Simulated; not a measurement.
Turn this script for the program, Python API into the input file that the command-line program reads.

The cells in order, each with its output:

**Cell 1**
```python
from pathlib import Path

import dft
import numpy as np
import tomllib
```

**Cell 2**
```python
vectors = np.array([
    [4.361156, 0.0, 0.0],
    [-2.180578, 3.776872, 0.0],
    [0.0, 0.0, 6.605576],
])
structure = (
    dft.Lattice.of(vectors)
    .atom("Ba", (2 / 3, 1 / 3, 0.489969))
    .atom("Ba", (1 / 3, 2 / 3, 0.989969))
    .atom("O", (2 / 3, 1 / 3, 0.885031))
    .atom("O", (1 / 3, 2 / 3, 0.385031))
)

structure.resolved().tree()["lattice"]
```
Output:
```text
((4.361156, 0.0, 0.0), (-2.180578, 3.776872, 0.0), (0.0, 0.0, 6.605576))
```

**Cell 3**
```python
model = (
    structure.calculation()
    .functional(dft.Functional.PBESOL)
    .basis(21 * dft.Ha)
    .kpoints(6, 6, 4)
    .occupations("fixed")
    .wannier(mesh=(6, 6, 2), projections=[dft.TrialShell("O", "p")], minimise=True)
)
out = model.run(threads=1, backend="cpu", runs_dir="w90")
spreads = tomllib.loads(Path(out.output_folder, "results", "wannier.spreads.toml").read_text())
print("converged:", spreads["converged"], "in", spreads["n_iter"], "steps; least projectability", round(spreads["least_projectability"], 3))
print("invariant, diagonal, off-diagonal spread (A^2):", *(round(spreads[k], 4) for k in ("omega_i_ang2", "omega_d_ang2", "omega_od_ang2")))
for function in spreads["wannier"]:
    print("centre", [round(v, 3) for v in function["r"]], "spread", round(function["spread"], 4))
```
Output:
```text
converged: True in 37 steps; least projectability 0.848
invariant, diagonal, off-diagonal spread (A^2): 10.0042 0.0104 0.051
centre [0.003, 2.516, 2.518] spread 1.568
centre [2.183, 1.261, 5.821] spread 1.568
centre [-0.027, 2.476, 2.571] spread 1.7324
centre [2.154, 1.301, 5.874] spread 1.7324
centre [2.204, 1.215, 5.874] spread 1.7324
centre [0.023, 2.562, 2.571] spread 1.7324
```

`input.yaml`:
```yaml
crystal:
  lattice:
    - [4.361156, 0.0, 0.0]
    - [-2.180578, 3.776872, 0.0]
    - [0.0, 0.0, 6.605576]
  atoms:
    - { symbol: Ba, position: [0.6666666666666666, 0.3333333333333333, 0.489969] }
    - { symbol: Ba, position: [0.3333333333333333, 0.6666666666666666, 0.989969] }
    - { symbol: O, position: [0.6666666666666666, 0.3333333333333333, 0.885031] }
    - { symbol: O, position: [0.3333333333333333, 0.6666666666666666, 0.385031] }
basis:
  ecutwfc: 571.4391111657479
kpoints:
  mp_grid:
    grid: [6, 6, 4]
hamiltonian:
  xc: pbesol
scf:
  occupations:
    method: fixed
output:
  wannier:
    kmesh: [6, 6, 2]
    projections:
      - { species: O, l: p }
    minimise: true
```

This cell is a computed structure, which may not be the phase found in nature. It ran for 10 s on 1 thread of Arm Neoverse V2 (shared host), peak memory 0.43 GiB.

(Lines on the test bed's own set-up are left out of the output.)
